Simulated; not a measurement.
A 7-atom cell of Al₂ZnSe₄ (I-4) from a materials database, relaxed with r2SCAN in a plane-wave code: the symmetry is I-4 (No. 82, tetragonal); a = 5.573 Å, c = 10.901 Å in the conventional setting, 24.18 Å³ an atom. Around Al lie 4 Se at 2.40 Å; around Zn lie 4 Se at 2.47 Å; around Se lie 2 Al at 2.40 Å and 1 Zn at 2.47 Å. The primitive cell holds 7 atoms in 169.27 Å³. No spin polarisation and no zero-point or thermal motion.

Computed values: PBE gives a gap of 2.28 eV and PBE0 (25 % exact exchange) 3.95 eV; one over PBE's mean ε∞ is 0.160. HSE06 (4×4×4) gives a least gap of 3.30 eV, direct.

Question: What is the density?

Answer: The cell holds 2 Al, 1 Zn, 4 Se: M = 2×26.982 + 1×65.380 + 4×78.971 = 435.23 u in V = 169.27 Å³. ρ = 1.66054 × M/V = 1.66054 × 435.23/169.27 = 4.270 g/cm³, for the static r2SCAN lattice.

Question: Taking the gap as linear in the share of unscreened exchange, estimate the gap of the hybrid whose share is 1/ε∞.

Answer: The slope is (3.95 − 2.28)/0.25 = 6.68 eV per unit share, so E_g ≈ 2.28 + 6.68 × 0.160 = 3.35 eV. The run with that share gives 3.34 eV (4×4×4 mesh), -0.01 eV from the straight line.

Question: At what wavelength does absorption set in by HSE06, excitons left aside?

Answer: λ = 1239.84 eV nm/E: 376 nm for the least gap.

Spin-orbit coupling is left out.

The meshes of the hybrids are coarse, so their gaps aren't converged to the digits shown.

Run times: 8 timed runs behind this (inputs of 7 atoms; 1 unconverged or failed) lasted 18 s to 6.2 min of wall time each (median 2.6 min), on 2 threads of AMD EPYC 7R13 (Zen 3), plus one NVIDIA H100 GPU for 3 of the runs. Of these: PBE band structure, 30 s on 2 threads; PBE0 single point, 4.4 min on one NVIDIA H100 GPU, with 2 threads. The times give a sense of scale, and aren't a controlled comparison. The hosts were shared, and the program was a development build.
